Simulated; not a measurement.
## NbAs₂: a faulty run and its cure

The input below was meant for crystalline NbAs₂, with PBE, plane waves and PAW.

```yaml
crystal:
  lattice:
    - [4.684, -1.698, 0.0]
    - [4.684, 1.698, 0.0]
    - [-3.83093, 0.0, 6.79326]
  atoms:
    - { symbol: Nb, position: [0.1574, 0.1574, 0.1965] }
    - { symbol: Nb, position: [0.8426, 0.8426, 0.8035] }
    - { symbol: As, position: [0.4059, 0.4059, 0.1084] }
    - { symbol: As, position: [0.5941, 0.5941, 0.8916] }
    - { symbol: As, position: [0.86, 0.86, 0.472] }
    - { symbol: As, position: [0.14, 0.14, 0.528] }
basis:
  ecutwfc: 420
kpoints:
  mp_grid: { grid: [1, 1, 1] }
hamiltonian:
  xc: pbe
scf:
  occupations: { method: gaussian, width: 0.1 }
output:
  forces: true
  stress: true
  eigenvalues: true
```

Command:

```bash
dft run input.yaml --threads 1 --pin off --max-ram 2560MiB --backend cpu --events-out ev --progress --plain --runs-dir out
```

Output, shortened (HF is the Harris–Foulkes energy, dr2 the density residual in eV):

```text
Pseudopotential: Nb, paw, valence charge 13, recommended cutoff 420 eV (normal)
Pseudopotential: As, paw, valence charge 15, recommended cutoff 420 eV (normal)
Crystal: 6 atoms, lattice volume = 108.059 Å³
Basis set: ecut = 420 eV, 2131 PW (Γ), exchange–correlation on 72×72×108 points (8 copies of the dense FFT grid, shifted against one another)
Bands: 52, of which v1, the nominal top of the filled ones, is band 43 counted from 1 (42 counted from 0)
Symmetry: 4 space group operations
Space group: C2/m (ITA 12), of the structure as read, at distance tolerance 4.8e-5 Å
k-points: 1
Initial density: superposition of atomic densities, corrected by the library's trained network
SCF iter   1: HF=-28527.665490 eV  Δρ=4.44e-2  dr2=4.10e0
SCF iter   2: HF=-28527.007921 eV  Δρ=2.52e-2  dr2=1.28e0
SCF iter   3: HF=-28526.731364 eV  Δρ=4.47e-3  dr2=2.33e-2
SCF iter   4: HF=-28526.735698 eV  Δρ=1.09e-3  dr2=1.56e-3
automatic band count: iteration 4 solves 50 bands in place of 52: the levels show a gap, and the empty bands left out lie too high to hold charge; the band table lists the bands solved (type scf.n_extra_bands for more)
   ...
SCF iter   7: HF=-28526.736366 eV  Δρ=4.17e-5  dr2=2.30e-6
SCF iter   8: HF=-28526.736368 eV  Δρ=8.34e-6  dr2=1.02e-7
SCF iter   9: F=-28526.736368 eV  HF=-28526.736368 eV  Δρ=2.50e-6  dr2=8.69e-9
SCF 1 converged in 9 iterations: F = -28526.736368 eV  dr2 = 8.69e-9
SCF converged after 9 iterations
Free energy (F): -28526.736368 eV
E sigma→0 (E₀):  -28526.736368 eV
Fermi energy:    15.236992 eV
--- Forces (eV/Å), atoms counted from 1 ---
  atom   1  Nb    -2.58125143     0.00000000     0.33890415
  atom   2  Nb     2.58125143     0.00000000    -0.33890415
  atom   3  As    -0.37271782     0.00000000    -1.45954582
  atom   4  As     0.37271782     0.00000000     1.45954582
  atom   5  As    -2.98225944     0.00000000    -0.97574321
  atom   6  As     2.98225944     0.00000000     0.97574321
--- Stress (GPa, compression-positive) ---
       -4.111644      -0.000000       1.563339
       -0.000000      15.960378       0.000000
        1.563339       0.000000      13.605672
  P = ⅓ Tr σ = 8.4848 GPa (84.848 kbar)
```

Problem. What is the cause?
A. An SCF threshold too tight for the iterations allowed
B. A Hubbard U on a shell that the atom lacks
C. A total moment locked at a wrong value
D. A cutoff meant in rydberg typed as eV
E. One k-point for a metal

Solution. E. One point can't sample a Fermi surface. The cure is a converged mesh.

Mended input, as a difference:

```diff
 kpoints:
-  mp_grid: { grid: [1, 1, 1] }
+  mp_grid: { grid: [12, 12, 6] }
```

With the mended input the run converges and gives no gap, a largest force of 0.135 eV/Å. The faulty run's energy lay 931 meV per atom higher.

Time of the mended run: 100 s on 1 thread of Intel(R) Xeon(R) Processor @ 2.70GHz (shared host), peak memory 1.1 GiB.